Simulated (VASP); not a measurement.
# Infrared activities and static dielectric tensor: compounds in the zincblende structure

PBE, infrared activities and static dielectric tensor, VASP 6.6.1. Geometry: relaxed with this functional. Cutoff, mesh and other numerical settings are chosen for each system.

| System | k mesh | Static dielectric constant, mean | Ion-clamped dielectric constant, mean | Lowest optical mode (cm⁻¹, negative if imaginary) |
|---|---|---|---|---|
| BN | 14 × 14 × 14 | 6.95 | 4.61 | 1029 |
| SiC | 16 × 16 × 16 | 10.34 | 7.00 | 776 |
| AlP | 16 × 16 × 16 | 10.41 | 8.14 | 426 |
| GaP | 16 × 16 × 16 | 12.93 | 10.64 | 344 |
| BAs | 14 × 14 × 14 | 9.96 | 9.87 | 679 |
| GaAs | 14 × 14 × 14 | 130.04 | 127.49 | 252 |

Limits: the cell was relaxed beforehand at a higher cutoff and on a dense mesh; whether these settings would do for relaxing it wasn't tried; noted for GaAs: this functional's small gap, on a mesh that holds the zone centre, inflates the dielectric response, so the values lie over the material's own.

## Input for BN

INCAR:
```
PREC = Accurate
ENCUT = 720
EDIFF = 1E-8
ISMEAR = 0
SIGMA = 0.02
LREAL = F
LASPH = T
ALGO = Normal
NELM = 120
LWAVE = F
LCHARG = F
GGA = PE
IBRION = 8
NSW = 1
LEPSILON = T
KPAR = 2
```

KPOINTS:
```
Automatic mesh
0
Gamma
  14 14 14
  0 0 0
```

POSCAR:
```
BN
1.0
    0.0000000000      1.8123932635      1.8123932635
    1.8123932635      0.0000000000      1.8123932635
    1.8123932635      1.8123932635      0.0000000000
N B
1 1
Direct
    0.2500000000      0.2500000000      0.2500000000
    0.0000000000      0.0000000000      0.0000000000
```

Commands:
```
cat potpaw_PBE.64/N/POTCAR potpaw_PBE.64/B/POTCAR > POTCAR
mpirun -np 2 vasp_std > vasp.out
```

Run times: 6 timed runs behind this (inputs of 2 atoms) needed 85 s to 24 min of wall time each (median 7.1 min), on 2 MPI ranks of various Intel Xeon processors. The hosts were shared, so the times are rough.
